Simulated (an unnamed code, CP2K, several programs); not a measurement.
Energy against volume for Ti2FeNiSb2 (R3m) from a database of computed structures, at fixed shape and fractional coordinates, computed by several methods (PBE and r2SCAN, where shown, with plane waves in the unnamed code); the cell shown is that of r2SCAN. With free coordinates or axes held, a curve is too stiff, and on another method's shape its minimum isn't the method's own volume. The symmetry is R3m (No. 160, trigonal); conventional cell a = 4.176 Å, c = 20.228 Å, 16.97 Å³ an atom. Ti is surrounded by 3 Fe at 2.55 Å and 1 Ni at 2.62 Å and 6 Sb at 2.88–2.96 Å; Ti is surrounded by 1 Fe at 2.39 Å and 3 Ni at 2.57 Å and 6 Sb at 2.92–3.01 Å; Fe is surrounded by 4 Ti at 2.39–2.55 Å and 4 Sb at 2.52–2.56 Å; Ni is surrounded by 4 Sb at 2.55–2.57 Å and 4 Ti at 2.57–2.62 Å; Sb is surrounded by 1 Fe at 2.56 Å and 3 Ni at 2.57 Å and 6 Ti at 2.96–3.01 Å; Sb is surrounded by 3 Fe at 2.52 Å and 1 Ni at 2.55 Å and 6 Ti at 2.88–2.92 Å. Calculated for a static, non-magnetic cell. Energies count from each curve's lowest point; fits are third-order Birch-Murnaghan.

```xyz
6
Lattice="2.0880 1.2055 6.7427 -2.0880 1.2055 6.7427 0.0000 -2.4110 6.7427" Properties=species:S:1:pos:R:3 pbc="T T T"
Ti    0.0000    0.0000   12.7084
Ti    0.0000    0.0000    2.4471
Fe    0.0000    0.0000    0.0574
Ni    0.0000    0.0000   10.0917
Sb    0.0000    0.0000   17.7261
Sb    0.0000    0.0000    7.5393
```

PBE/SZV (CP2K), on the shape of the cell shown:
```
V (Å³/atom)  E (meV/atom)
     14.936        263.95
     15.954         98.20
     16.972         19.20
     17.991          0.00
     19.009         27.88
```
The points scatter about a smooth fit, so no fit is quoted.

Question: PBE, on the shape of its own relaxed cell, gives
```
V (Å³/atom)  E (meV/atom)
     16.281         29.85
     16.801          7.08
     17.321          0.00
     17.840          6.21
     18.360         23.66
```
What equilibrium volume and bulk modulus follow?

Answer: V₀ = 17.32 Å³ an atom and B₀ = 136 GPa.

r2SCAN, on the shape of its own relaxed cell:
```tsv
V (Å³/atom)	E (meV/atom)
15.954	31.63
16.463	7.45
16.972	0.00
17.481	6.73
17.991	25.48
```
V₀ = 16.97 Å³ an atom and B₀ = 148 GPa.

PBE/DZVP (CP2K), on the shape of the cell shown:
```csv
V (Å³/atom),E (meV/atom)
14.936,213.12
15.954,66.67
16.972,3.98
17.991,0.00
19.009,41.41
```
V₀ = 17.53 Å³ an atom and B₀ = 136 GPa.

light PBE (260 eV, its own mesh), on the shape of the cell shown:
```
V (Å³/atom)  E (meV/atom)
     15.615        118.40
     16.293         59.11
     16.972         29.84
     17.651          0.00
     18.330          6.31
     19.009         34.31
```
The points scatter about a smooth fit, as a low cutoff and a light mesh can make them, so no fit is quoted.

Wall times with 6 atoms in the input, where recorded: PBE single point in the unnamed code (11 runs), 1.7 to 11 s each; r2SCAN single point in the unnamed code (5 runs), 23 to 27 s each. They ran on 2 threads of Arm Neoverse V2. Each time covers all that its run computed. The hosts were shared with other jobs. The unnamed code was a development build.
